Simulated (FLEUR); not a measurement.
Here is a FLEUR MaX-R8.1 (later development tree) calculation.

File inp.xml:

```xml
<?xml version="1.0" encoding="UTF-8" standalone="no"?>
<fleurInput fleurInputVersion="0.39">
   <comment>
      Ge2Mo                                                                                               
   </comment>
   <calculationSetup>
      <cutoffs Kmax="4.28" Gmax="13.3" GmaxXC="13.3" numbands="0"/>
      <scfLoop itmax="100" minDistance="0.0002" maxIterBroyd="50" imix="Anderson" alpha="0.05" precondParam="0.0" spinf="2.0" sdNocoIR="T"/>
      <coreElectrons ctail="T" frcor="F" kcrel="0" coretail_lmax="0"/>
      <xcFunctional name="PBEs" relativisticCorrections="F"/>
      <magnetism jspins="1"/>
      <soc l_soc="F" theta="0.0" phi="0.0" spav="F"/>
      <expertModes spex="0" secvar="F"/>
      <geometryOptimization l_f="F" forcealpha="1.0" forcemix="BFGS" epsdisp="0.00001" epsforce="0.00001"/>
      <ldaU l_linMix="F" mixParam="0.05" spinf="1.0"/>
   </calculationSetup>
   <cell>
      <bzIntegration valenceElectrons="58.0" mode="hist" fermiSmearingEnergy="0.00183747">
         <kPointListSelection listName="default-1"/>
         <!-- k-points included here -->
         <xi:include xmlns:xi="http://www.w3.org/2001/XInclude" href="kpts.xml"> </xi:include>
      </bzIntegration>
      <!-- symmetry operations included here -->
      <xi:include xmlns:xi="http://www.w3.org/2001/XInclude" href="sym.xml"> </xi:include>
      <bulkLattice scale="1.0">
         <bravaisMatrix>
            <row-1>   -3.1371276581327736     3.1371276581327736     7.7350074413814403</row-1>
            <row-2>    3.1371276581327736    -3.1371276581327736     7.7350074413814403</row-2>
            <row-3>    3.1371276581327736     3.1371276581327736    -7.7350074413814403</row-3>
         </bravaisMatrix>
      </bulkLattice>
   </cell>
   <atomSpecies>
      <species name="Molybdenum (Mo)" element="Mo" atomicNumber="42">
         <mtSphere radius="2.38" gridPoints="793" logIncrement="0.016"/>
         <atomicCutoffs lmax="10" lnonsphr="10"/>
         <electronConfig flipSpins="F">
            <coreConfig>(1s1/2) (2s1/2) (2p1/2) (2p3/2) (3s1/2) (3p1/2) (3p3/2) (3d3/2) (3d5/2)</coreConfig>
            <valenceConfig>(4s1/2) (4p1/2) (4p3/2) (5s1/2) (4d3/2) (4d5/2)</valenceConfig>
            <stateOccupation state="(5s1/2)" spinUp="0.500000" spinDown="0.500000"/>
            <stateOccupation state="(4d3/2)" spinUp="1.000000" spinDown="1.000000"/>
            <stateOccupation state="(4d5/2)" spinUp="1.500000" spinDown="1.500000"/>
         </electronConfig>
         <energyParameters s="5" p="5" d="4" f="4"/>
         <ldaU l="2" U="3" J="0.0" l_amf="F"/>
         <lo type="SCLO" l="0" n="4" eDeriv="0"/>
         <lo type="SCLO" l="1" n="4" eDeriv="0"/>
         <lo type="SCLO" l="1" n="4" eDeriv="1"/>
         <lo type="SCLO" l="3" n="4" eDeriv="2"/>
      </species>
      <species name="Germanium (Ge)" element="Ge" atomicNumber="32">
         <mtSphere radius="2.29" gridPoints="767" logIncrement="0.016"/>
         <atomicCutoffs lmax="9" lnonsphr="9"/>
         <electronConfig flipSpins="F">
            <coreConfig>(1s1/2) (2s1/2) (2p1/2) (2p3/2)</coreConfig>
            <valenceConfig>(3s1/2) (3p1/2) (3p3/2) (4s1/2) (3d3/2) (3d5/2) (4p1/2) (4p3/2)</valenceConfig>
            <stateOccupation state="(4p1/2)" spinUp="0.333333" spinDown="0.333333"/>
            <stateOccupation state="(4p3/2)" spinUp="0.666667" spinDown="0.666667"/>
         </electronConfig>
         <energyParameters s="4" p="4" d="3" f="4"/>
         <lo type="SCLO" l="0" n="3" eDeriv="0"/>
         <lo type="SCLO" l="1" n="3" eDeriv="0"/>
         <lo type="SCLO" l="1" n="3" eDeriv="1"/>
         <lo type="HELO" l="2" n="4" eDeriv="0"/>
         <lo type="HELO" l="2" n="4" eDeriv="1"/>
         <lo type="SCLO" l="3" n="4" eDeriv="2"/>
      </species>
   </atomSpecies>
   <atomGroups>
      <atomGroup species="Molybdenum (Mo)">
         <relPos label="                   1">.0000000000 .0000000000 .0000000000</relPos>
         <force calculate="T" relaxXYZ="TTT"/>
      </atomGroup>
      <atomGroup species="Germanium (Ge)">
         <relPos label="                   2">.3383257100 .3383257100 .0000000000</relPos>
         <relPos label="                   3">-.3383257100 -.3383257100 .0000000000</relPos>
         <force calculate="T" relaxXYZ="TTT"/>
      </atomGroup>
   </atomGroups>
   <output dos="F" band="F" slice="F">
      <checks vchk="F" cdinf="F"/>
      <bandDOS minEnergy="-.5*Htr" maxEnergy="0.5*Htr" sigma="0.015" storeEVData="T"/>
      <vacuumDOS vacdos="F" integ="F" star="F" nstars="0" locx1="0.0" locy1="0.0" locx2="0.0" locy2="0.0" nstm="0" tworkf="0.0"/>
      <unfoldingBand unfoldBand="F" supercellX="1" supercellY="1" supercellZ="1"/>
      <plotting iplot="0" polar="F">
         <plot TwoD="T" vec1="  1.0  0.0  0.0" vec2="  0.0  1.0  0.0" vec3="  0.0  0.0  1.0" zero="  0.0  0.0  0.0" file="plot"/>
      </plotting>
      <chargeDensitySlicing numkpt="0" minEigenval="0.0" maxEigenval="0.0" nnne="0" pallst="F"/>
      <specialOutput eonly="F"/>
      <moessbauerParams electricFieldGradient="T" isomerShift="T" coreHyperfine="T" valenceHyperfine="T"/>
      <magneticCircularDichroism mcd="F" energyLo="-10.0" energyUp="0.0"/>
   </output>
  <!-- We include the file relax.xml here to enable relaxations (see documentation) -->
  <xi:include xmlns:xi="http://www.w3.org/2001/XInclude" href="relax.xml"> <xi:fallback/> </xi:include>
</fleurInput>
```

crystal.txt

```
Ge2Mo
&input cartesian=F /
-1.6600964644  1.6600964644  4.0931896642
1.6600964644  -1.6600964644  4.0931896642
1.6600964644  1.6600964644  -4.0931896642
1.8897261246
1.0 1.0 1.0

3
42 0.0000000000  0.0000000000  0.0000000000
32 0.3383257100  0.3383257100  0.0000000000
32 0.6616742900  0.6616742900  0.0000000000

&kpt div1=9 div2=9 div3=9 gamma=T /
```

Potentials or basis: all-electron, FLAPW.

The run is started by

```bash
$ inpgen -f crystal.txt -profile fastHighL
$ # inp.xml edited to the form shown
$ fleur_MPI
```

**Question.** What does it give for the band gap on the k mesh?

**Answer.** None (metal or under the smearing width).

Eigenvalues of the final occupation matrices:
| site | spin | trace | eigenvalues |
| --- | --- | --- | --- |
| atom type 1 | 1 | 3.53 | 0.51 0.58 0.81 0.81 0.82 |

Caveat: U without spin polarisation on a metal has little footing; the U is typed as a test and isn't derived for this compound.

The PBEsol+U single point behind this (3 atoms in its input) took 3.8 min on one thread of Intel Xeon Platinum 8259CL (Skylake/Cascade Lake). Launch command: `inpgen -f crystal.txt -profile fastHighL; fleur_MPI`. The host was shared with other jobs, which can slow a run.
